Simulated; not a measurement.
## ZrO2: field gradients at two levels of theory

Cell: an entry of the Crystallography Open Database (COD), its atoms then relaxed with PBE in this cell.

Space group Pca2_1 (No. 29); a = 5.2600, b = 5.0680, c = 5.0770 Å.

| site | Wyckoff | site symmetry | x | y | z |
| --- | --- | --- | --- | --- | --- |
| Zr | 4a | 1 | 0.9690 | 0.7329 | 0.7535 |
| O5 | 4a | 1 | 0.6315 | 0.9287 | 0.8894 |
| O9 | 4a | 1 | 0.7672 | 0.4610 | 0.0011 |

One atom of each set is listed.

First run. All values are calculated (DFT, PBE, plane waves and PAW, scalar-relativistic, 420 eV cutoff, Γ-centred 4×5×5 k-points, Fermi–Dirac smearing 0.02 eV), not measured.

| site | V_zz (10²¹ V/m²) | η |
| --- | --- | --- |
| Zr | 4.42 | 0.82 |
| O5 | -2.53 | 0.65 |
| O9 | 2.09 | 0.23 |

Second run. The same atoms and settings, except that the functional is r2SCAN and the cutoff is 500 eV.

Question: What does the second run give?

Answer: 

```tsv
site	V_zz	η	change of V_zz
Zr	4.49	0.82	+0.07
O5	-2.62	0.66	-0.09
O9	2.22	0.22	+0.13
```

The largest change of V_zz is on O9, from 2.09 to 2.22. In per cent, |V_zz| changes by +2 on Zr, +3 to +6 on O (all sites that start above 0.5).

Without spin–orbit coupling (the program notes it for Zr) the gradients can shift by some per cent, and by up to a factor of two, as the program warns.
For the first run: At this cell the PBE pressure is 6 GPa, so with PBE the cell would grow if it were relaxed.

Run times: of two timed runs behind this (inputs of 12 atoms), the shorter took 71 s of wall time and the longer 1.7 min, on one thread of Arm Neoverse V1. Launch command: `dft run input.yaml --threads 1 --pin off --max-ram 2560MiB --backend cpu --events-out ev --progress --plain --runs-dir out`. The hosts were shared with other jobs. The program was a development build.
